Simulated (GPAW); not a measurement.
# SnS2 (Berndtite-2T) (P-3m1) in GPAW: single point with PBE

Aim: the single point of SnS2 (Berndtite-2T) with PBE.

All numbers are computed with GPAW 26.7.0; they aren't measurements. Logs are shortened: lines on timing, memory, paths and dates and some standing lists are left out, and cuts for length are marked. The log counts tension as positive stress, the text compression.

## 1. The crystal as given

The structure is trigonal, space group P-3m1 (No. 164). The conventional cell has a = 3.639 Å, b = 3.639 Å, c = 5.868 Å, α = 90.00°, β = 90.00°, γ = 120.00°. Sn (site symmetry -3m) is surrounded by 6 S at 2.56 Å. S (site symmetry 3m) is surrounded by 3 Sn at 2.56 Å.

## 2. Single point, PBE

File run.py:

```python
from ase.dft.bandgap import bandgap
from ase.io import read, write
from ase.units import GPa
from gpaw import GPAW, PW

atoms = read('SnS2.xyz')

calc = GPAW(mode=PW(400),
            xc='PBE',
            kpts={'size': (7, 7, 4), 'gamma': True},
            occupations={'name': 'fermi-dirac', 'width': 0.05},
            nbands=24,
            convergence={'density': 1e-05, 'energy': 1e-05},
            maxiter=80,
            txt='gpaw.txt')
atoms.calc = calc
energy = atoms.get_potential_energy()
forces = atoms.get_forces()
stress = atoms.get_stress()
calc.write('gs.gpw')
write('result.traj', atoms)
print(f'Energy: {energy:.6f} eV')
print('Forces (eV/A):')
print(forces.round(4))
print('Stress (GPa):', (stress / GPa).round(3))
print('Fermi level:', round(calc.get_fermi_level(), 4), 'eV')
print(f'Gap: {bandgap(calc)[0]:.4f} eV, direct: {bandgap(calc, direct=True)[0]:.4f} eV')
```

File SnS2.xyz:

```xyz
3
Lattice="3.6390000000 0.0000000000 0.0000000000 -1.8195000000 3.1514664444 0.0000000000 0.0000000000 0.0000000000 5.8680000000" Properties=species:S:1:pos:R:3 pbc="T T T"
Sn     0.0000000000      0.0000000000      0.0000000000
S      1.8195000002      1.0504888147      4.4010000000
S     -0.0000000002      2.1009776297      1.4670000000
```

Potentials or basis: GPAW PAW data sets (gpaw-data 1.2.1), pw.

On the command line:

```
OMP_NUM_THREADS=1 python run.py
```

gpaw.txt:

```text
__  _  _
 | _ |_)|_||  |
 |__||  | ||/\| - 26.7.0

Input parameters:
  mode=PW(ecut=400.0),
  convergence={'density': 1e-05, 'energy': 1e-05},
  kpts=MonkhorstPack(size=(7, 7, 4), gamma=True),
  maxiter=80,
  nbands=24,
  occupations=Occupations(name='fermi-dirac', width=0.05),
  xc=XC(name='PBE')

Diagonalizing LCAO Hamiltonian
Converting LCAO to pw mode

            S

         S

       Sn

Atoms  # Å, Bohr magnetons
|   | symbol |         x |        y |        z |    initial magnetic moments |
|---|--------|-----------|----------|----------|-----------------------------|
| 0 |     Sn |  0.000000 | 0.000000 | 0.000000 | ( 0.0000,  0.0000,  0.0000) |
| 1 |      S |  1.819500 | 1.050489 | 4.401000 | ( 0.0000,  0.0000,  0.0000) |
| 2 |      S | -0.000000 | 2.100978 | 1.467000 | ( 0.0000,  0.0000,  0.0000) |

Unit cell  # Å
| periodic |         x |        y |        z |  lengths |     angles |
|----------|-----------|----------|----------|----------|------------|
|      yes |  3.639000 | 0.000000 | 0.000000 | 3.639000 |  90.000000 |
|      yes | -1.819500 | 3.151466 | 0.000000 | 3.639000 |  90.000000 |
|      yes |  0.000000 | 0.000000 | 5.868000 | 5.868000 | 120.000000 |

Number of symmetries: 12
Symmetry operations  # r_c * U_cc + t_c -> r_c
|    | kind |            matrix            |
|----|------|------------------------------|
|  0 |  σ   |  1, 1, 0,  0,-1, 0,  0, 0, 1 |
|  1 |  S6  |  1, 1, 0, -1, 0, 0,  0, 0,-1 |
|  2 |  E   |  1, 0, 0,  0, 1, 0,  0, 0, 1 |
|  3 |  C2  |  1, 0, 0, -1,-1, 0,  0, 0,-1 |
|  4 |  C2  |  0, 1, 0,  1, 0, 0,  0, 0,-1 |
|  5 |  C3  |  0, 1, 0, -1,-1, 0,  0, 0, 1 |
|  6 |  S6  |  0,-1, 0,  1, 1, 0,  0, 0,-1 |
|  7 |  σ   |  0,-1, 0, -1, 0, 0,  0, 0, 1 |
|  8 |  σ   | -1, 0, 0,  1, 1, 0,  0, 0, 1 |
|  9 |  i   | -1, 0, 0,  0,-1, 0,  0, 0,-1 |
| 10 |  C3  | -1,-1, 0,  1, 0, 0,  0, 0, 1 |
| 11 |  C2  | -1,-1, 0,  0, 1, 0,  0, 0,-1 |

BZ-sampling:
  Number of BZ points: 196
  Number of IBZ points: 28

  Monkhorst-Pack size: [7, 7, 4]
  Monkhorst-Pack shift: [0.0, 0.0, 0.125]

K-points  # in reciprocal-cell coordinates
|     |                                coordinates |     weight |
|-----|--------------------------------------------|------------|
|   0 | (  0.00000000,   0.00000000,   0.00000000) | 0.00510204 |
|   1 | (  0.00000000,   0.00000000,   0.25000000) | 0.01020408 |
|   2 | (  0.00000000,   0.00000000,   0.50000000) | 0.00510204 |
|   3 | (  0.14285714,   0.00000000,  -0.25000000) | 0.03061224 |
|   4 | (  0.14285714,   0.00000000,   0.00000000) | 0.03061224 |
|   5 | (  0.14285714,   0.00000000,   0.25000000) | 0.03061224 |
|   6 | (  0.14285714,   0.00000000,   0.50000000) | 0.03061224 |
|   7 | (  0.28571429,  -0.14285714,   0.00000000) | 0.03061224 |
|   8 | (  0.28571429,  -0.14285714,   0.25000000) | 0.06122449 |
|   9 | (  0.28571429,  -0.14285714,   0.50000000) | 0.03061224 |
| ... |                                            |            |
|  27 | (  0.42857143,   0.42857143,   0.50000000) | 0.03061224 |

Plane wave coefficients: 1240
Cutoff: 400.0 eV

Spin-components: 1 (collinear spins)
Bands:           24
Projectors:      16
Spin-degeneracy: 2
Datatype:        complex128

Density:
  Valence electrons: 26.0
  Components: 1
  Grid points: [18 18 28]
  Charge: 0.0  # |e|

Potential:
  Grid points: [18 18 28]

species:
  Sn:
    name:    Tin
    Z:       50.0
    valence: 14
    core:    36
    charge:  0.0  # [|e|]
    compensation charges:
      type: gauss
      rc: 0.38  # [Å]
      lmax: 2
    cutoffs:
      filter: 2.23  # [Å]
      core: 2.35  # [Å]
    projectors
    | kind |    occ | energy [eV] | rcut [Å] |
    |------|--------|-------------|----------|
    |   5s |  2.000 |     -10.538 |    1.201 |
    |   5p |  2.000 |      -3.696 |    1.270 |
    |   4d | 10.000 |     -25.845 |    1.185 |
    |    s |        |      16.674 |    1.201 |
    |    p |        |      23.515 |    1.270 |
    |    d |        |       1.367 |    1.185 |

    Using partial waves for Sn as LCAO basis

  S:
    name:    Sulfur
    Z:       16.0
    valence: 6
    core:    10
    charge:  0.0  # [|e|]
    compensation charges:
      type: gauss
      rc: 0.24  # [Å]
      lmax: 2
    cutoffs:
      filter: 1.77  # [Å]
      core: 1.66  # [Å]
    projectors
    | kind |    occ | energy [eV] | rcut [Å] |
    |------|--------|-------------|----------|
    |   3s |  2.000 |     -17.254 |    0.974 |
    |   3p |  4.000 |      -7.008 |    0.979 |
    |    s |        |       9.957 |    0.974 |
    |    p |        |      20.203 |    0.979 |
    |    d |        |       0.000 |    0.900 |

    Using partial waves for S as LCAO basis

Reference energy: -189725.933102  # eV

eigensolver:
  PPCG
  Converge bands: occupied
  niter=2

density mixing:
  MSR1-Mixer
  Pratt-step length: 0.05
  Maximum mixing coefficient: 0.75
  Old densities: 10
  SVD Regularization: 0.005
  Good broyden scale: 1.0
  Trust region scale: 1.0
  Backstep threshold: 4.0
  History deletion threshold: 6.0
  Fourier metric: weight=20.0, sigma=0.015

occupation numbers:
  Fermi-Dirac:
    width: 0.0500  # eV

poisson solver:
  ecut: 3200.0  # eV

xc functional:
  name: PBE with 2 nearest neighbor stencil

convergence criteria:
- Maximum integral of absolute [dens]ity change: 1e-05 electrons / valence electron
- Maximum [total energy] change in last 3 cyles: 1e-05 eV / valence electron
- Maximum integral of absolute [eigenst]ate change: 4e-08 eV^2 / valence electron
maximum number of iterations: 80

SCF iterations
|iter     | |      energy | eigst |  dens |
|---------|-|-------------|-------|-------|
|iter:   1| |  -13.645843 | +0.03 |       |
|iter:   2| |  -13.551867 | -1.88 | -1.14 |
|iter:   3| |  -13.217885 | -1.67 | -1.18 |
|iter:   4| |  -13.191799 | -2.52 | -1.64 |
|iter:   5| |  -13.191375 | -4.01 | -2.04 |
|iter:   6| |  -13.191126 | -4.15 | -2.35 |
|iter:   7| |  -13.191134c| -5.80 | -3.36 |
|iter:   8| |  -13.191135c| -6.98 | -3.91 |
|iter:   9| |  -13.191136c| -8.01c| -4.49 |
|iter:  10| |  -13.191136c| -8.60c| -5.38c|

Converged in 10 steps
Energy contributions relative to reference atoms: (reference = -189725.933102)

Energy contributions:
  Kinetic:          25.793500
  Coulomb:         -23.242786
  Zero:              0.095798
  External:          0.000000
  Xc:              -15.837647
  Entropy:          -0.000000
  Spinorbit:         0.000000
  ----------------------------
  Free energy:     -13.191136
  Extrapolated:    -13.191136

dipole moment: (-6.043440, -10.467545, -19.490467)  # |e|*Ang

Fermi level: 5.521
Eigenvalues  # (at kpt = [0.000, 0.000, 0.000])
| band index |      eig [eV] | occ [0-2] |
|------------|---------------|-----------|
|          0 |       -16.153 |     2.000 |
|        ... |               |           |
|          5 |        -9.090 |     2.000 |
|          6 |        -7.004 |     2.000 |
|          7 |        -0.872 |     2.000 |
|          8 |         4.125 |     2.000 |
|          9 |         4.125 |     2.000 |
|         10 |         4.410 |     2.000 |
|         11 |         4.410 |     2.000 |
|         12 |         4.785 |     2.000 |
|         13 |         6.764 |     0.000 |
|         14 |         8.428 |     0.000 |
|         15 |        10.215 |     0.000 |
|         16 |        10.215 |     0.000 |
|         17 |        13.684 |     0.000 |
|         18 |        14.257 |     0.000 |
|         19 |        14.257 |     0.000 |
|         20 |        15.475 |     0.000 |
|        ... |               |           |
|         23 |        16.432 |     0.000 |

Gap: 1.466 eV
Transition (v -> c):
  (s=0, k=0, n=12, [0.00, 0.00, 0.00]) -> (s=0, k=18, n=13, [0.43, 0.00, -0.25])
Direct/indirect transitions are different
Direct gap: 1.936 eV
Transition at: (s=0, k=18, n=12, [0.43, 0.00, -0.25])

Forces  # eV/Ang
|       x |        y |        z |
|---------|----------|----------|
| 0.00000 |  0.00000 |  0.00000 |  # Sn   0
| 0.00000 |  0.00000 | -0.21841 |  # S    1
| 0.00000 | -0.00000 |  0.21841 |  # S    2

Stress tensor  # eV/Ang^3
|         x |         y |         z |
|-----------|-----------|-----------|
| -0.014946 |  0.000000 |  0.000000 |
|  0.000000 | -0.014946 | -0.000000 |
|  0.000000 | -0.000000 | -0.012623 |

# Writing to gs.gpw (mode='')
```

Run time: 15 s. Hardware: 1 thread of AMD EPYC 7B13 (Zen 3), shared host; peak memory 0.15 GiB.

These settings aren't checked as converged: the numbers below hold their error.

What came out:

```yaml
Free_energy: -13.1911 eV
Pressure: 2.3 GPa
Largest_force: 0.218 eV/Å
Band_gap_on_the_k_mesh: 1.47 eV, indirect (least direct gap 1.94 eV)
```

Caveat: the cutoff is short for stress and forces, so pressures can be off by a GPa or more; spin-orbit coupling is left out, which moves the levels of the heavy elements; an odd mesh through Γ misses points on the zone boundary, where band edges often lie; this functional lacks dispersion, which binds the layers, so the pressure and a relaxed spacing across them are unreliable.
